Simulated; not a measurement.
Free-standing chains of the atoms of AgI, named by their start (strip: triangular double chain, ladder: square double chain); atoms and period are relaxed, and energies count from relaxed bulk AgI (F-43m, 36.45 Å³/atom, gap on the mesh 1.34 eV).

All numbers below come from DFT PBE, scalar-relativistic, plane waves, PAW.

Plane waves to 420 eV, a k mesh through Γ of 1×1×13 on the computed 4-atom cell and Gaussian smearing (0.05 eV); collinear spin from starting moments 0.5 0.5 0.5 0.5 μB.

Start (ladder chain):

```
CELL_PARAMETERS angstrom
11.70000 0.00000 0.00000
0.00000 9.30000 0.00000
0.00000 0.00000 5.16841
ATOMIC_POSITIONS crystal
Ag 0.38404 0.50000 0.00000
I 0.38404 0.50000 0.50000
I 0.61596 0.50000 0.00000
Ag 0.61596 0.50000 0.50000
```

Q: What does the relaxation give?

A: The free energy falls by 324 meV/atom.

| Property | Result |
| --- | --- |
| excess energy (eV per host atom) | 0.103 |
| period (Å) | 4.801 |
| gap on the mesh (eV) | 1.96 |
| size of the moment (μB per cell) | 0.00 |

Relaxed structure:
```xyz
4
Lattice="11.7000 0.0000 0.0000 0.0000 9.3000 0.0000 0.0000 0.0000 4.8006" Properties=species:S:1:pos:R:3 pbc="T T T"
Ag    5.1072    4.6500    0.0000
I     3.6785    4.6500    2.4003
I     8.0215    4.6500    0.0000
Ag    6.5928    4.6500    2.4003
```

Spin-orbit coupling is left out, which matters for the bands of heavy elements. An odd mesh misses points on the zone edge, so a gap read on it can be too wide.

Each run keeps its start's symmetry and one magnetic start, so lower states can exist.

Time: 3.4 min on 2 threads of Arm Neoverse V1, on a shared host, peak memory 0.94 GiB.